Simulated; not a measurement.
Cell and atoms are relaxed with the symmetry kept. Start:

Space group Pm-3m (No. 221). a = 4.197 Å, b = 4.197 Å, c = 4.197 Å, α = 90.00°, β = 90.00°, γ = 90.00°
```json
{"atom": "Sr", "site": "1a", "symmetry": "m-3m", "x": "0.0000", "y": "0.0000", "z": "0.0000"}
{"atom": "B", "site": "6f", "symmetry": "4m.m", "x": "0.5000", "y": "0.5000", "z": "0.2031"}
```

Computed with DFT PBE+D3(BJ), scalar-relativistic, plane waves, PAW.

Cutoff 420 eV; k points 8×8×8 on the computed 7-atom cell (Γ-centred); Gaussian smearing, width 0.01 eV; no spin polarisation.

What does it relax to?

The volume drops by 0.23 Å³/atom to 10.33 Å³/atom, and the energy falls by 2.5 meV/atom. Final structure:
```yaml
crystal:
  lattice:
    - [4.16592, 0.00000, 0.00000]
    - [0.00000, 4.16592, 0.00000]
    - [0.00000, 0.00000, 4.16592]
  atoms:
    - { symbol: Sr, position: [0.00000, 0.00000, 0.00000] }
    - { symbol: B, position: [0.50000, 0.50000, 0.20269] }
    - { symbol: B, position: [0.50000, 0.50000, 0.79731] }
    - { symbol: B, position: [0.20269, 0.50000, 0.50000] }
    - { symbol: B, position: [0.79731, 0.50000, 0.50000] }
    - { symbol: B, position: [0.50000, 0.20269, 0.50000] }
    - { symbol: B, position: [0.50000, 0.79731, 0.50000] }
```

Cost: 1 run of about 0.41 core-minutes, on Arm Neoverse V1 (shared hosts).